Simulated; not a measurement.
**MgAl2C2: the effect of functional**

MgAl2C2:

```xyz
5
Lattice="3.3770 0.0000 0.0000 -1.6885 2.9246 0.0000 0.0000 0.0000 5.8170" Properties=species:S:1:pos:R:3 pbc="T T T"
Al    1.6885    0.9749    3.6222
Al    0.0000    1.9497    2.1948
Mg    0.0000    0.0000    0.0000
C     1.6885    0.9749    1.5438
C     0.0000    1.9497    4.2732
```

Alike in all runs:

| Quantity | Value |
| --- | --- |
| Program | unnamed code |
| Task | band structure |
| Potentials or basis | built-in PAW |
| k mesh | 7 × 7 × 4 |
| Occupations | fermi-dirac, width 0.05 eV |
| Spin | no spin polarisation |

Q: One run gave: gap on the mesh 1.67 eV; pressure 6.2 GPa; largest force 3.10 eV/Å. Which functional did it use?
A. BLYP
B. revPBE
C. RPBE
D. r2SCAN
E. LDA

A: C.

| functional | cutoff | gap on the mesh (eV) | pressure (GPa) | largest force (eV/Å) |
| --- | --- | --- | --- | --- |
| LDA | 420 eV (not typed: the program's choice for these potentials) | 1.64 | -3.6 | 2.99 |
| PBEsol | 420 eV (not typed: the program's choice for these potentials) | 1.58 | 0.6 | 3.04 |
| RPBE | 420 eV (not typed: the program's choice for these potentials) | 1.67 | 6.2 | 3.10 |
| revPBE | 420 eV (not typed: the program's choice for these potentials) | 1.67 | 5.5 | 3.09 |
| BLYP | 420 eV (not typed: the program's choice for these potentials) | 1.95 | 5.1 | 3.12 |
| r2SCAN | 500 eV (not typed: the program's choice for these potentials) | 2.06 | 0.5 | 3.12 |

Caveats: the PAW data sets come from PBE, with cores solved anew for the run's functional, which leaves a small shift of forces and pressure; forces of over 1 eV/Å show positions far from the minimum, so gaps and moduli don't describe the material at rest; the k mesh misses the band edges, so the gap on the mesh is wider than the one along the path (some runs).

Runs at the PBE level aren't shown here.

Wall times with 5 atoms in the input: RPBE band structure, 2.8 s; PBEsol band structure, 2.9 s; BLYP band structure, 3 s; LDA band structure, 3.9 s; revPBE band structure, 4 s; r2SCAN band structure, 7 s. They ran on 2 threads of Arm Neoverse V1. Launch command: `dft run input.yaml --threads 2 --pin off --max-ram 5632MiB --backend cpu --events-out ev --progress --plain --runs-dir out`. Each time covers all that its run computed. The hosts were shared, so the times are rough. The program was a development build.
